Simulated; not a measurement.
# Ti3Ni: equation of state with LDA

The system is Ti3Ni.

```
Ni Ti
1.0
     3.93518    0.00000    0.00000
     0.00000    3.93518    0.00000
     0.00000    0.00000    3.93518
Ni Ti
1 3
Direct
  0.00000 0.00000 0.00000
  0.50000 0.50000 0.00000
  0.50000 0.00000 0.50000
  0.00000 0.50000 0.50000
```

The cell comes from a database or a generator and needn't be the stable form of this composition.

| Item | Value |
| --- | --- |
| Program | unnamed code |
| Task | equation of state |
| Functional | LDA |
| Potentials or basis | built-in PAW |
| Cutoff | 420 eV |
| Density cutoff | 1680 eV |
| k mesh | 7 × 7 × 7 |
| Occupations | fermi-dirac, width 0.05 eV |
| Spin | collinear spin, ferromagnetic start |
| Starting moments | [1.0, 1.0, 1.0, 1.0] μB |

- Equilibrium volume: 14.10 Å³/atom (rough: see the caveat)
- Bulk modulus: 149 GPa (rough)

Energy against volume, from the lowest point:
| volume (Å³/atom) | energy (meV/atom) |
| --- | --- |
| 14.321 | 0.00 |
| 14.625 | 7.03 |
| 14.930 | 19.18 |
| 15.235 | 35.94 |
| 15.539 | 56.85 |
| 15.844 | 81.49 |
| 16.149 | 109.48 |

All runs of the series together: 32 s on 2 threads of Arm Neoverse V2 (shared host).

Caveat: the minimum lies near or beyond the end of the volumes run.
